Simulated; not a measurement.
Input, command and steps of a relaxation.

```yaml
crystal:
  lattice:
    - [4.1230338116, 0.0, 0.0]
    - [-2.0615169058, 3.5706520215, 0.0]
    - [0.0, 0.0, 7.0222810176]
  atoms:
    - { symbol: Li, position: [0.3333333333, 0.6666666667, 0.1143405845] }
    - { symbol: Li, position: [0.6666666667, 0.3333333333, 0.6143405845] }
    - { symbol: B, position: [0.3333333333, 0.6666666667, 0.5495288921] }
    - { symbol: B, position: [0.6666666667, 0.3333333333, 0.0495288921] }
    - { symbol: H, position: [0.3333333333, 0.6666666667, 0.3769085401] }
    - { symbol: H, position: [0.6666666667, 0.3333333333, 0.8769085401] }
    - { symbol: H, position: [0.1727153388, 0.3454306777, 0.6084073277] }
    - { symbol: H, position: [0.8272846612, 0.1727153388, 0.1084073277] }
    - { symbol: H, position: [0.6545693223, 0.8272846612, 0.6084073277] }
    - { symbol: H, position: [0.8272846612, 0.6545693223, 0.1084073277] }
    - { symbol: H, position: [0.1727153388, 0.8272846612, 0.6084073277] }
    - { symbol: H, position: [0.3454306777, 0.1727153388, 0.1084073277] }
basis:
  ecutwfc: 420
kpoints:
  mp_grid: { grid: [6, 6, 4] }
hamiltonian:
  xc: pbe
scf:
  occupations: { method: gaussian, width: 0.02 }
output:
  forces: true
  stress: true
  eigenvalues: true
relax:
  adjacent_minimum: "off"
  f_tol: 0.005
  max_steps: 50
  cell: { stress_tol: 0.05 }
```

```bash
dft run input.yaml --threads 4 --pin off --max-ram 10240MiB --backend cpu --events-out ev --progress --plain --runs-dir out
```

These are results of an electronic-structure code, DFT PBE, scalar-relativistic, plane waves, PAW, not measurements.

Of 9 frames 8 are shown, positions in Å and forces in eV/Å; the SCF threshold varies from step to step. Steps run on the plane waves of an earlier cell, with a Pulay correction in the pressure. The basis is chosen afresh for the last frame, the zero of the energies, and at times for earlier ones too; energy and pressure step there, also at an unchanged geometry.

```xyz
12
Lattice="4.1230 0.0000 0.0000 -2.0615 3.5707 0.0000 0.0000 0.0000 7.0223" Properties=species:S:1:pos:R:3:forces:R:3 pbc="T T T" step=1 free_energy_over_end_meV_per_atom=3.77 pressure_GPa=1.53
Li    0.0000    2.3804    0.8029    0.0000    0.0000    0.0002
Li    2.0615    1.1902    4.3141    0.0000    0.0000    0.0002
B     0.0000    2.3804    3.8589    0.0000    0.0000    0.0016
B     2.0615    1.1902    0.3478    0.0000    0.0000    0.0016
H     0.0000    2.3804    2.6468    0.0000    0.0000    0.0028
H     2.0615    1.1902    6.1579    0.0000    0.0000    0.0028
H     0.0000    1.2334    4.2724    0.0000    0.0009   -0.0015
H     3.0549    0.6167    0.7613   -0.0008    0.0005   -0.0015
H     0.9933    2.9539    4.2724   -0.0008   -0.0005   -0.0015
H     2.0615    2.3372    0.7613    0.0000   -0.0009   -0.0015
H    -0.9933    2.9539    4.2724    0.0008   -0.0005   -0.0015
H     1.0682    0.6167    0.7613    0.0008    0.0005   -0.0015
12
Lattice="4.1860 0.0000 0.0000 -2.0930 3.6252 0.0000 0.0000 0.0000 7.1891" Properties=species:S:1:pos:R:3:forces:R:3 pbc="T T T" step=2 free_energy_over_end_meV_per_atom=1.48 pressure_GPa=0.61
Li    0.0000    2.4168    0.8531    0.0000    0.0000    0.0109
Li    2.0930    1.2084    4.4476    0.0000    0.0000    0.0109
B     0.0000    2.4168    3.9444    0.0000    0.0000   -0.0038
B     2.0930    1.2084    0.3498    0.0000    0.0000   -0.0038
H     0.0000    2.4168    2.7306    0.0000    0.0000   -0.0463
H     2.0930    1.2084    6.3251    0.0000    0.0000   -0.0463
H     0.0000    1.2702    4.3586    0.0000   -0.0601    0.0130
H     3.0860    0.6351    0.7641    0.0520   -0.0300    0.0130
H     0.9930    2.9901    4.3586    0.0520    0.0300    0.0130
H     2.0930    2.3550    0.7641    0.0000    0.0601    0.0130
H    -0.9930    2.9901    4.3586   -0.0520    0.0300    0.0130
H     1.1000    0.6351    0.7641   -0.0520   -0.0300    0.0130
12
Lattice="4.1975 0.0000 0.0000 -2.0987 3.6351 0.0000 0.0000 0.0000 7.3309" Properties=species:S:1:pos:R:3:forces:R:3 pbc="T T T" step=3 free_energy_over_end_meV_per_atom=1.16 pressure_GPa=0.13
Li    0.0000    2.4234    0.9076    0.0000    0.0000    0.0026
Li    2.0987    1.2117    4.5730    0.0000    0.0000    0.0026
B     0.0000    2.4234    4.0158    0.0000    0.0000    0.0157
B     2.0987    1.2117    0.3504    0.0000    0.0000    0.0157
H     0.0000    2.4234    2.8000    0.0000    0.0000   -0.0444
H     2.0987    1.2117    6.4655    0.0000    0.0000   -0.0444
H     0.0000    1.2738    4.4289    0.0000   -0.0260    0.0087
H     3.0943    0.6369    0.7635    0.0225   -0.0130    0.0087
H     0.9956    2.9982    4.4289    0.0225    0.0130    0.0087
H     2.0987    2.3613    0.7635    0.0000    0.0260    0.0087
H    -0.9956    2.9982    4.4289   -0.0225    0.0130    0.0087
H     1.1032    0.6369    0.7635   -0.0225   -0.0130    0.0087
12
Lattice="4.1925 0.0000 0.0000 -2.0962 3.6308 0.0000 0.0000 0.0000 7.3780" Properties=species:S:1:pos:R:3:forces:R:3 pbc="T T T" step=4 free_energy_over_end_meV_per_atom=1.14 pressure_GPa=-0.02
Li    0.0000    2.4205    0.9260    0.0000    0.0000   -0.0026
Li    2.0962    1.2103    4.6150    0.0000    0.0000   -0.0026
B     0.0000    2.4205    4.0394    0.0000    0.0000    0.0079
B     2.0962    1.2103    0.3504    0.0000    0.0000    0.0079
H     0.0000    2.4205    2.8214    0.0000    0.0000   -0.0047
H     2.0962    1.2103    6.5104    0.0000    0.0000   -0.0047
H     0.0000    1.2697    4.4529    0.0000    0.0007   -0.0002
H     3.0929    0.6348    0.7639   -0.0006    0.0003   -0.0002
H     0.9967    2.9960    4.4529   -0.0006   -0.0003   -0.0002
H     2.0962    2.3611    0.7639    0.0000   -0.0007   -0.0002
H    -0.9967    2.9960    4.4529    0.0006   -0.0003   -0.0002
H     1.0996    0.6348    0.7639    0.0006    0.0003   -0.0002
12
Lattice="4.1901 0.0000 0.0000 -2.0950 3.6287 0.0000 0.0000 0.0000 7.3841" Properties=species:S:1:pos:R:3:forces:R:3 pbc="T T T" step=5 free_energy_over_end_meV_per_atom=1.14 pressure_GPa=-0.01
Li    0.0000    2.4191    0.9268    0.0000    0.0000   -0.0011
Li    2.0950    1.2096    4.6189    0.0000    0.0000   -0.0011
B     0.0000    2.4191    4.0429    0.0000    0.0000    0.0006
B     2.0950    1.2096    0.3508    0.0000    0.0000    0.0006
H     0.0000    2.4191    2.8244    0.0000    0.0000    0.0013
H     2.0950    1.2096    6.5164    0.0000    0.0000    0.0013
H     0.0000    1.2683    4.4563    0.0000    0.0014   -0.0003
H     3.0917    0.6342    0.7642   -0.0012    0.0007   -0.0003
H     0.9966    2.9946    4.4563   -0.0012   -0.0007   -0.0003
H     2.0950    2.3604    0.7642    0.0000   -0.0014   -0.0003
H    -0.9966    2.9946    4.4563    0.0012   -0.0007   -0.0003
H     1.0984    0.6342    0.7642    0.0012    0.0007   -0.0003
12
Lattice="4.1901 0.0000 0.0000 -2.0950 3.6287 0.0000 0.0000 0.0000 7.3841" Properties=species:S:1:pos:R:3:forces:R:3 pbc="T T T" step=6 free_energy_over_end_meV_per_atom=0.02 pressure_GPa=0.09
Li    0.0000    2.4191    0.9268    0.0000    0.0000   -0.0010
Li    2.0950    1.2096    4.6189    0.0000    0.0000   -0.0010
B     0.0000    2.4191    4.0429    0.0000    0.0000    0.0005
B     2.0950    1.2096    0.3508    0.0000    0.0000    0.0005
H     0.0000    2.4191    2.8244    0.0000    0.0000    0.0024
H     2.0950    1.2096    6.5164    0.0000    0.0000    0.0024
H     0.0000    1.2683    4.4563    0.0000    0.0025   -0.0006
H     3.0917    0.6342    0.7642   -0.0022    0.0013   -0.0006
H     0.9966    2.9946    4.4563   -0.0022   -0.0013   -0.0006
H     2.0950    2.3604    0.7642    0.0000   -0.0025   -0.0006
H    -0.9966    2.9946    4.4563    0.0022   -0.0013   -0.0006
H     1.0984    0.6342    0.7642    0.0022    0.0013   -0.0006
12
Lattice="4.1920 0.0000 0.0000 -2.0960 3.6304 0.0000 0.0000 0.0000 7.4237" Properties=species:S:1:pos:R:3:forces:R:3 pbc="T T T" step=7 free_energy_over_end_meV_per_atom=0.06 pressure_GPa=0.02
Li    0.0000    2.4203    0.9388    0.0000    0.0000   -0.0005
Li    2.0960    1.2101    4.6507    0.0000    0.0000   -0.0005
B     0.0000    2.4203    4.0632    0.0000    0.0000    0.0011
B     2.0960    1.2101    0.3514    0.0000    0.0000    0.0011
H     0.0000    2.4203    2.8445    0.0000    0.0000   -0.0055
H     2.0960    1.2101    6.5563    0.0000    0.0000   -0.0055
H     0.0000    1.2695    4.4766    0.0000   -0.0025    0.0016
H     3.0926    0.6347    0.7647    0.0021   -0.0012    0.0016
H     0.9966    2.9956    4.4766    0.0021    0.0012    0.0016
H     2.0960    2.3609    0.7647    0.0000    0.0025    0.0016
H    -0.9966    2.9956    4.4766   -0.0021    0.0012    0.0016
H     1.0994    0.6347    0.7647   -0.0021   -0.0012    0.0016
12
Lattice="4.1927 0.0000 0.0000 -2.0964 3.6310 0.0000 0.0000 0.0000 7.4254" Properties=species:S:1:pos:R:3:forces:R:3 pbc="T T T" step=9 free_energy_over_end_meV_per_atom=0.00 pressure_GPa=0.00
Li    0.0000    2.4207    0.9385    0.0000    0.0000    0.0002
Li    2.0964    1.2103    4.6512    0.0000    0.0000    0.0002
B     0.0000    2.4207    4.0642    0.0000    0.0000   -0.0004
B     2.0964    1.2103    0.3515    0.0000    0.0000   -0.0004
H     0.0000    2.4207    2.8451    0.0000    0.0000   -0.0002
H     2.0964    1.2103    6.5579    0.0000    0.0000   -0.0002
H     0.0000    1.2698    4.4778    0.0000   -0.0001    0.0001
H     3.0930    0.6349    0.7651    0.0001    0.0000    0.0001
H     0.9967    2.9961    4.4778    0.0001    0.0000    0.0001
H     2.0964    2.3612    0.7651    0.0000    0.0001    0.0001
H    -0.9967    2.9961    4.4778   -0.0001    0.0000    0.0001
H     1.0997    0.6349    0.7651   -0.0001    0.0000    0.0001
```

Time: 10 s on 4 threads of Arm Neoverse V2, on a shared host, peak memory 0.39 GiB.